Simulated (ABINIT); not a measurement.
The system is AlAs.

```
As Al
1.0
     0.00000    2.83040    2.83040
     2.83040    0.00000    2.83040
     2.83040    2.83040    0.00000
As Al
1 1
Direct
  0.75000 0.75000 0.75000
  0.00000 0.00000 0.00000
```

Base run:

| Quantity | Value |
| --- | --- |
| Program | ABINIT 10.8.3 (patched build) |
| Functional | HSE06 |
| Potentials or basis | SG15 NC PBE v1.2 |
| Cutoff | 816 eV |
| k mesh | 6 × 6 × 6 |
| Occupations | fermi-dirac, width 0.05 eV |
| Spin | no spin polarisation |

Its results: band gap on the k mesh 2.45 eV, indirect (least direct gap 3.29 eV).

After a change of settings the same cell gave: band gap on the k mesh 1.88 eV, indirect (least direct gap 2.57 eV). Which change was it?
A. share of exact exchange from 0.35 to 0.15
B. share of exact exchange from 0.35 to 0.25
C. share of exact exchange from 0.35 to 0.05
D. share of exact exchange from 0.35 to 0.5

A.

Caveats: exact exchange is summed on a coarse mesh, which widens gaps by tenths of an eV; Libxc's HSE differs a little from that of other programs.

Runs at the PBE level aren't shown here.

Timing: 5 timed runs behind this (HSE06 single point; inputs of 2 atoms) took 5.7 to 11 min of wall time each (median 8.8 min), on 4 MPI ranks of Arm Neoverse V1. Launch command: `mpirun --bind-to none -np 4 abinit run.abi > log 2>&1`. The hosts were shared with other jobs.
